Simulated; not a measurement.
Theory: DFT r2SCAN, scalar-relativistic, plane waves, PAW.

Structure of InGaAs₂:

```xyz
4
Lattice="2.0817 1.2019 6.8267 -2.0817 1.2019 6.8267 0.0000 -2.4037 6.8267" Properties=species:S:1:pos:R:3 pbc="T T T"
In    0.0000    0.0000   12.7888
Ga    0.0000    0.0000    2.5564
As    0.0000    0.0000    0.1091
As    0.0000    0.0000   10.1458
```

Cutoff 500 eV; k points 12×12×12 on the computed 4-atom cell (Γ-centred); Gaussian smearing, width 0.01 eV; no spin polarisation.

Levels along Γ–T–H2 | H0–L–Γ–S0 | S2–F–Γ, in eV from a zero inside the gap, sorted by energy at each point. Points in fractions of the primitive reciprocal vectors: Γ (0.000 0.000 0.000), T (-0.500 -0.500 -0.500), H2 (-0.500 -0.187 -0.813), H0 (-0.187 0.187 -0.500), L (0.000 0.000 -0.500), S0 (0.000 0.344 -0.344), S2 (-0.344 0.000 -0.656), F (-0.500 0.000 -0.500).
```csv
point,"k (1/Å, with 2π)",band 25,band 26,band 27,band 28,band 29,band 30,band 31
Γ,0.000,-1.29,-0.29,-0.06,-0.06,0.06,1.36,3.92
-,0.230,-1.20,-1.20,-0.24,-0.24,0.74,1.92,4.18
T,0.460,-1.06,-1.06,-0.47,-0.47,0.86,2.15,4.44
-,0.932,-2.60,-2.47,-1.69,-1.45,2.65,3.15,3.28
H2,1.404,-3.72,-3.43,-2.26,-2.02,2.58,2.69,4.96
H0,1.404,-3.72,-3.43,-2.26,-2.02,2.58,2.69,4.96
-,1.687,-3.59,-3.37,-2.47,-2.13,3.49,3.72,4.31
L,1.969,-3.20,-3.07,-2.30,-1.75,1.98,2.85,4.47
-,2.412,-3.24,-1.88,-1.22,-1.05,2.13,2.89,3.50
Γ,2.854,-1.29,-0.29,-0.06,-0.06,0.06,1.36,3.92
-,3.373,-3.44,-2.54,-2.02,-0.68,2.46,3.63,4.28
S0,3.891,-3.83,-3.37,-2.35,-2.00,2.35,3.47,4.31
S2,3.891,-3.83,-3.37,-2.35,-2.00,2.35,3.47,4.31
-,4.127,-3.32,-2.53,-2.24,-1.52,1.93,2.19,3.17
F,4.363,-2.69,-2.68,-1.24,-1.13,1.02,1.68,2.04
-,4.825,-3.04,-2.10,-0.80,-0.68,1.37,2.47,4.44
Γ,5.287,-1.29,-0.29,-0.06,-0.06,0.06,1.36,3.92
```

Timing: a run of the r2SCAN single point behind this (4 atoms in its input) took 4.5 min of wall time on one thread of Intel Xeon 6975P-C (Granite Rapids), with a peak memory of 1.9 GiB. Launch command: `dft run input.yaml --threads 1 --pin off --max-ram 2560MiB --backend cpu --events-out ev --progress --plain --runs-dir out`. The host was shared with other jobs. The program was a development build.
